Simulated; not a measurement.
## SnTe: one input, then a changed one

The cell is COD entry 9008726, as deposited and not checked against the literature; nothing was relaxed.

First run: DFT, r2SCAN, all-electron LAPW, scalar-relativistic.

Command: `dft run input.yaml --threads 1 --pin off --max-ram 2048MiB --backend cpu --events-out ev --progress --plain --runs-dir out` The run took 33 s on 1 thread of Arm Neoverse V1, on a shared host, peak memory 0.53 GiB.

```yaml
crystal:
  lattice:
    - [0.0, 3.1565, 3.1565]
    - [3.1565, 0.0, 3.1565]
    - [3.1565, 3.1565, 0.0]
  atoms:
    - { symbol: Sn, position: [0.0, 0.0, 0.0] }
    - { symbol: Te, position: [0.5, 0.5, 0.5] }
kpoints:
  mp_grid: { grid: [11, 11, 11] }
  band_path:
    path:
      - [0.0, 0.0, 0.0]
      - [0.5, 0.0, 0.5]
      - [0.625, 0.25, 0.625]
      - [0.375, 0.375, 0.75]
      - [0.0, 0.0, 0.0]
      - [0.5, 0.5, 0.5]
      - [0.5, 0.25, 0.75]
      - [0.5, 0.0, 0.5]
    npoints: 5
scf:
  occupations: { method: fermi_dirac, width: 0.08 }
hamiltonian:
  xc: r2scan
  pseudopotentials: { kind: all_electron, lapw: { basis_error: 0.00025 } }
output:
  forces: true
  stress: true
  eigenvalues: true
```

Result: converged; pressure 1.26 GPa; gap on the k mesh 0.44 eV (the mesh can miss the band edges); 7 SCF iterations.

No spin–orbit coupling, which matters for the heavy atoms here.

The input is then changed:

```diff
@@ -8,5 +8,5 @@
     - { symbol: Te, position: [0.5, 0.5, 0.5] }
 kpoints:
-  mp_grid: { grid: [11, 11, 11] }
+  mp_grid: { grid: [6, 6, 6] }
   band_path:
     path:
@@ -21,5 +21,5 @@
     npoints: 5
 scf:
-  occupations: { method: fermi_dirac, width: 0.08 }
+  occupations: { method: methfessel_paxton, width: 0.1 }
 hamiltonian:
   xc: r2scan
@@ -29,3 +29,5 @@
   stress: true
   eigenvalues: true
+basis:
+  xc_grid: 2
```

Question: Predict the outcome of the changed run.

Answer: It converged; energy at zero smearing +3.9 meV/atom from the first run; pressure 1.43 GPa; gap on the k mesh 0.05 eV; 9 SCF iterations.
